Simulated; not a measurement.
Energy, volume and coordination in Ta2N

Theory: DFT PBE, scalar-relativistic, plane waves, PAW. Settings: cutoff 420 eV, Γ-centred meshes spaced at most about 0.3 Å⁻¹, and about 0.25 Å⁻¹ or finer for metals (2π included), Gaussian smearing. No spin polarisation.

These are static total energies at zero pressure. Rows are sorted by volume; energies count from the lowest form computed. Coordination counts N atoms around Ta (those within 1.25 times the shortest such distance or 1.15 times the sum of covalent radii). The table shows 6 of 8 forms computed.

| row | form | source | atoms | coordination | V (Å³/atom) | gap on mesh (eV) | ΔE (meV/atom) |
| --- | --- | --- | --- | --- | --- | --- | --- |
| 1 | I4/mcm | invented | 6 | Ta 4 | 13.0 | 0 | 650 |
| 2 | I4/mmm | invented | 3 | Ta 4 | 13.2 | 0 | ? |
| 3 | anti-CaCl2 type, Pnnm | invented | 6 | Ta 3 | 13.4 | 0 | 32 |
| 4 | P-31m | Materials Project | 9 | Ta 3 | 13.5 | 0 | 0 |
| 5 | anti-cadmium iodide type, P-3m1 | Materials Project | 3 | Ta 3 | 13.6 | 0 | 113 |
| 6 | cuprite type, Pn-3m | invented | 6 | Ta 2 | 16.3 | 0 | 728 |

The cell of row 2:

```yaml
crystal:
  lattice:
    - [-1.39060, 1.39060, 5.11142]
    - [1.39060, -1.39060, 5.11142]
    - [1.39060, 1.39060, -5.11142]
  atoms:
    - { symbol: Ta, position: [0.36511, 0.36511, 0.00000] }
    - { symbol: Ta, position: [0.63489, 0.63489, 0.00000] }
    - { symbol: N, position: [0.00000, 0.00000, 0.00000] }
```

Question: How far above the lowest form does the open row lie?

Answer: 0.77 eV/atom, which puts it above row 6, the highest in the table. Counting N atoms around Ta, row 2 has Ta 4 and the lowest form (row 4) has Ta 3.

Materials Project cells can be hypothetical, and an observed structure of this formula, if there is one, may be missing.

Spin–orbit coupling, which can matter for Ta, is left out. A magnetic state wasn't ruled out in cells without spin, among them P-31m, P-3m1, I4/mmm. Cells relaxed within their symmetry can be saddle points. Some candidate types were left out of the draw beforehand, so a known form may be missing.

The energy follows nitrogen's surroundings rather than density. With three N around each Ta, the stoichiometry gives nitrogen an average of six Ta neighbours, and all three such forms lie well below the rest. These are the octahedral interstitial arrangements typical of transition-metal subnitrides, where strong Ta d–N p bonding coexists with Ta–Ta bonding. The two densest forms crowd eight Ta around nitrogen; in row 2 this makes a nearly cubic cage with stretched Ta–N contacts, so the extra neighbours don't repay the weaker individual bonds. The cuprite type errs the other way, its open framework probably sacrificing much of the metal–metal bonding.

Among the octahedral forms, the anti-cadmium iodide type concentrates nitrogen in alternate interlayer spaces, whereas P-31m spreads it more evenly. This suggests that N–N repulsion and local strain set the smaller differences. The modest cost of the Pnnm ordering is compatible with the nitrogen disorder known in tantalum subnitride, but these ordered cells don't establish the configurational entropy needed to predict it.
